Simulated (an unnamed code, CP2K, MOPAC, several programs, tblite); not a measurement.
Energy against volume for a 4-atom cell of LiF (P6_3mc) from a materials database, at fixed shape and fractional coordinates, computed by several methods (PBE and r2SCAN, where shown, with plane waves in the unnamed code); the cell shown is that of r2SCAN. With free coordinates or axes held, a curve is too stiff, and on another method's shape its minimum isn't the method's own volume. The symmetry is P6_3mc (No. 186, hexagonal); a = 3.081 Å, c = 4.785 Å in the conventional setting, 9.83 Å³ an atom. Around Li lie 4 F at 1.86–1.87 Å; around F lie 4 Li at 1.86–1.87 Å. The values are computed, spin-unpolarised, and not measurements. Energies count from each curve's lowest point; fits are third-order Birch-Murnaghan.

```cif
data_structure
_symmetry_space_group_name_H-M 'P 1'
_symmetry_Int_Tables_number 1
_cell_length_a 3.0811
_cell_length_b 3.0811
_cell_length_c 4.7852
_cell_angle_alpha 90.000
_cell_angle_beta 90.000
_cell_angle_gamma 120.000
_cell_volume 39.34
loop_
_atom_site_label
_atom_site_type_symbol
_atom_site_fract_x
_atom_site_fract_y
_atom_site_fract_z
_atom_site_occupancy
Li1 Li 0.33333 0.66667 0.38244 1
Li2 Li 0.66667 0.33333 0.88244 1
F1 F 0.33333 0.66667 0.99256 1
F2 F 0.66667 0.33333 0.49256 1
```

PBE, on the shape of its own relaxed cell:
```tsv
V (Å³/atom)	E (meV/atom)
9.744	6.80
10.055	1.61
10.366	0.00
10.677	1.45
10.988	5.47
```
V₀ = 10.37 Å³ an atom and B₀ = 52 GPa.

PM7 (MOPAC), on the shape of the cell shown, as a cluster of 128 atoms at the zone centre:
```
V (Å³/atom)  E (meV/atom)
      8.655          0.00
      9.245         44.40
      9.835         80.74
     10.425        116.67
     11.015        164.82
```
The lowest point is an end point, so the minimum isn't bracketed.

PBE/SZV (CP2K), on the shape of the cell shown:

| V (Å³/atom) | E (meV/atom) |
| --- | --- |
| 8.655 | 136.81 |
| 9.245 | 71.91 |
| 9.835 | 31.39 |
| 10.425 | 8.71 |
| 11.015 | 0.00 |

The lowest point is an end point, so the minimum isn't bracketed.

Q: GFN1-xTB (tblite), on the shape of the cell shown, as a cluster of 128 atoms at the zone centre, gives
```tsv
V (Å³/atom)	E (meV/atom)
8.655	50.93
9.245	20.47
9.835	4.81
10.425	0.00
11.015	2.86
```
This method gives a far smaller gap than DFT, or none.
What equilibrium volume and bulk modulus follow?

A: V₀ = 10.47 Å³ an atom and B₀ = 36 GPa.

r2SCAN, on the shape of its own relaxed cell:

| V (Å³/atom) | E (meV/atom) |
| --- | --- |
| 9.245 | 7.37 |
| 9.540 | 1.79 |
| 9.835 | 0.00 |
| 10.130 | 1.48 |
| 10.425 | 5.75 |

V₀ = 9.84 Å³ an atom and B₀ = 59 GPa.

Wall time of the runs: PBE single point in the unnamed code (5 runs, 4 atoms), 1.1 to 1.2 s each on 2 threads; r2SCAN single point in the unnamed code (5 runs, 4 atoms), 2.3 to 2.4 s each on 2 threads. They ran on Arm Neoverse V1. The hosts were shared with other jobs. The unnamed code was a development build.
